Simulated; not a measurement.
The system is BaTiO3.

```xyz
10
Lattice="-3.8027 -0.0566 -0.0218 -0.0219 -0.0317 -4.1303 -0.1132 -7.9735 -0.0631" Properties=species:S:1:pos:R:3 pbc="T T T"
Ba   -0.2466   -3.9791   -3.7874
Ba   -0.0540   -0.2243   -3.8091
Ti   -1.7732   -1.6800   -2.1731
Ti   -2.0067   -6.1212   -2.0029
O    -1.8588   -1.9453   -0.1906
O    -1.8152   -5.5583   -0.3551
O    -2.1087   -3.6341   -2.2729
O    -2.0275   -0.2908   -2.3182
O    -3.7738   -2.1462   -1.9271
O    -0.1085   -6.6995   -2.1549
```

Base run:

- Program: an electronic-structure code
- Functional: PBE
- Potentials or basis: built-in PAW
- Cutoff: 350 eV
- Density cutoff: 1400 eV
- k mesh: 7 × 7 × 4
- Occupations: fermi-dirac, width 0.05 eV
- Spin: no spin polarisation

Its results: band gap on the k mesh 0.33 eV, indirect (least direct gap 0.44 eV); pressure 36.6 GPa; largest force 26.563 eV/Å.

The run is repeated on the same cell with these changes: functional from PBE to PBEsol; cutoff from 350 eV to 420 eV (not typed: the program's choice for these potentials); hubbard terms from none to Ti d U = 1 eV; hubbard projectors from none to ortho-atomic (the default). What comes out?

Band gap on the k mesh 0.38 eV, indirect (least direct gap 0.49 eV); pressure 30.4 GPa; largest force 26.496 eV/Å.

Several settings changed at once, so the effect can't be laid on one alone.

Caveats: the pressure on the cell as given is tens of GPa; spin-orbit coupling is left out, which moves the levels of the heavy elements; forces of over 1 eV/Å show positions far from the minimum, so gaps and moduli don't describe the material at rest; odd divisions of the mesh miss points on the zone boundary, where band edges often lie, so the gap on the mesh can be too wide (some runs); the pressure holds a Pulay correction of +6.0 GPa for the finite cutoff (some runs); the cutoff lies under the one recommended for these potentials (some runs); the PAW data sets come from PBE, with cores solved anew for the run's functional, which leaves a small shift of forces and pressure (some runs).

A k mesh can miss the band edges.

Wall-clock times with 10 atoms in the input: PBE single point, 14 s; PBEsol+U band structure, 76 s. They ran on 4 threads of Arm Neoverse V1. Launch command: `dft run input.yaml --threads 4 --pin off --max-ram 11264MiB --backend cpu --events-out ev --progress --plain --runs-dir out`. The times give a sense of scale, and aren't a controlled comparison. The hosts were shared, so the times are rough. The program was a development build.
